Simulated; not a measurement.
# NaCNO: energy along a strain

NaCNO, Cm, a = 6.250 Å, b = 3.579 Å, c = 5.559 Å, β = 115.2°. The structure is a Materials Project entry; whether it is the stable form wasn't checked. The program: PBE+D3(BJ), PAW, 420 eV, Γ-centred 8×8×6 mesh on 4 atoms, Gaussian smearing 0.05 eV; no spin polarisation. Cell vectors (Å): 3.103 -1.790 -0.369; 3.103 1.790 -0.369; -3.262 0.000 5.454. The cell is strained by x per cent times the pattern (0 0 1 0 0 0) in the order xx yy zz yz xz xy (engineering shears), with fractional coordinates held. y is the free energy over the start, V0 = 14.066 Å³/atom.

| x (%) | y (meV/atom) |
| --- | --- |
| -2.00 | ? |
| -1.50 | 7.13 |
| -1.00 | 3.12 |
| 0.00 | 0.00 |
| 0.50 | 0.76 |
| 1.00 | 2.99 |
| 1.50 | 6.64 |
| 2.00 | 11.67 |

Fit y = c2 x² + c3 x³ to the other rows, get the stiffness along the pattern, and predict the missing energy.

Least squares on the rows shown. y = 3.060 x² − 0.07139 x³. The clamped-ion stiffness p·C·p = 2 × 30.60 eV × 160.2 / 14.066 Å³ = 697 GPa, which is C33 in these axes. At x = -2.00 the fit asked for gives 12.81 meV/atom. The run gave 12.83 meV/atom, so the fit is 0.02 meV/atom too low, a small miss on the scale of the series.

Cost: 8 runs of about 1.3 core-minutes in all, on Arm Neoverse V2 (shared hosts).